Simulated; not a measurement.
The system is K2Se.

```
CELL_PARAMETERS angstrom
0.00000 3.83800 3.83800
3.83800 0.00000 3.83800
3.83800 3.83800 0.00000
ATOMIC_POSITIONS crystal
Se 0.00000 0.00000 0.00000
K 0.75000 0.75000 0.75000
K 0.25000 0.25000 0.25000
```

Base run:

```yaml
Program: an electronic-structure code
Functional: LDA
Potentials_or_basis: all-electron LAPW, scalar-relativistic
Cutoff: 115 eV (chosen from the basis error)
Basis_error_allowed: 0.002 eV/atom
k_mesh: 6 × 6 × 6
Occupations: fermi-dirac, width 0.05 eV
Spin: no spin polarisation
```

Its results: band gap on the k mesh 1.90 eV, indirect (least direct gap 2.04 eV); pressure -1.5 GPa.

The run is repeated on the same cell with these changes: functional from LDA to PBEsol. What comes out?

Band gap on the k mesh 2.06 eV, indirect (least direct gap 2.19 eV); pressure -0.4 GPa.

PBEsol binds less tightly than LDA, so the same cell stands under more pressure.

Wall time of the runs with 3 atoms in the input: LDA band structure, 6 s; PBEsol band structure, 6.1 s. They ran on 2 threads of Arm Neoverse V1. Each time covers all that its run computed. The hosts were shared with other jobs. The program was a development build.
